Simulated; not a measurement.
This script drives the DFT code, driven from Python.

`cs2se.py`
```python
"""Stiffness tensor and moduli of Cs2Se."""

from dataclasses import replace

import dft as az
import numpy as np

params = {
    "xc": "pbe",
    "occupations": "fermi_dirac",
    "tolerance": 1e-08,
}

xtal = (
    az.Lattice.from_parameters(5.505007, 5.505007, 6.626414, alpha=90, beta=90, gamma=120)
    .space_group(164)
    .atom("Cs", [2 / 3, 1 / 3, 0.760981])
    .atom("Se", [0.0, 0.0, 0.0])
)

base = (
    xtal.calculation()
    .functional(params["xc"])
    .basis(31 * az.Ry)
    .kpoints(3, center="gamma")  # symmetry reduces this mesh to its irreducible points
    .occupations(params["occupations"])  # smearing steadies the SCF of a metal
    .scf(tolerance=params["tolerance"])
)
# first bring the cell to zero stress
rest = base.relax(cell=True).run(threads=1, pin="off").lattice
relaxed = az.Crystal(lattice=az.Lattice.of(rest.cell_ang))
for site in rest.sites:
    relaxed = relaxed.atom(site.symbol, site.position_frac)
base = replace(base, crystal=relaxed)
print("relaxed volume {:.3f} A^3".format(abs(np.linalg.det(rest.cell_ang))))
res = base.elastic("relaxed_ion", amplitude=0.005).run(threads=1, pin="off")
elastic = res.elastic

C = np.asarray(elastic.c_gpa)
for i in range(6):
    for j in range(i, 6):
        if abs(C[i, j]) > 0.05:
            print(f"C{i + 1}{j + 1} = {C[i, j]:.1f} GPa")
for name, value in elastic.moduli.to_plain().items():
    print(f"{name:14s} {value:9.3f}")
print("smallest eigenvalue of C:", round(elastic.stability.min_eigenvalue_gpa, 1), "GPa; stable:", elastic.stability.stable)
S = np.linalg.inv(elastic.c_gpa)
print("Young modulus along x, y, z (GPa):", np.round(1 / np.diag(S)[:3], 1))
print("linear compressibility along x, y, z (1/TPa):", np.round(1000 * S[:3, :3].sum(axis=1), 2))
```

It is started by `python cs2se.py`. Estimate its wall time and peak memory on 1 thread of Arm Neoverse V1, with other jobs on the host.

It took about 100 s, with a peak of 0.52 GiB, for 2 runs of the engine.

```console
$ python cs2se.py
DeckWarning: relax.cell: scf.convergence.dr2_threshold = 1e-8 eV is looser than the 3e-10 eV advised for a relaxation that steers and ends on the stress (1e-10 eV for each atom of the cell: 3). What [...]
relaxed volume 180.369 A^3
DeckWarning: elastic: scf.convergence.dr2_threshold = 1e-8 eV (typed) is looser than the 6.25e-10 eV advised at elastic.amplitude = 5e-3. Elastic constants divide stress differences by the amplitude, [...]
C11 = 13.7 GPa
C12 = 3.8 GPa
C13 = 0.4 GPa
C14 = -1.1 GPa
C22 = 13.7 GPa
C23 = 0.4 GPa
C24 = 1.1 GPa
C33 = 1.0 GPa
C44 = 0.1 GPa
C55 = 0.1 GPa
C56 = -1.1 GPa
C66 = 4.9 GPa
k_voigt_gpa        4.181
k_reuss_gpa        0.980
k_hill_gpa         2.581
g_voigt_gpa        2.610
g_reuss_gpa       -0.491
g_hill_gpa         1.060
youngs_gpa         2.796
poisson            0.319
smallest eigenvalue of C: -0.2 GPa; stable: False
Young modulus along x, y, z (GPa): [167.9 167.9   1. ]
linear compressibility along x, y, z (1/TPa): [ 37.34  37.34 945.32]
```
(Warnings from the package without file and line, shortened.)

The structure comes from a database of computed cells and needn't be a stable or known phase. The constants belong to the cell that was strained; where it wasn't relaxed first it may be under stress.

(Lines on the test bed's own set-up are left out of the output.)
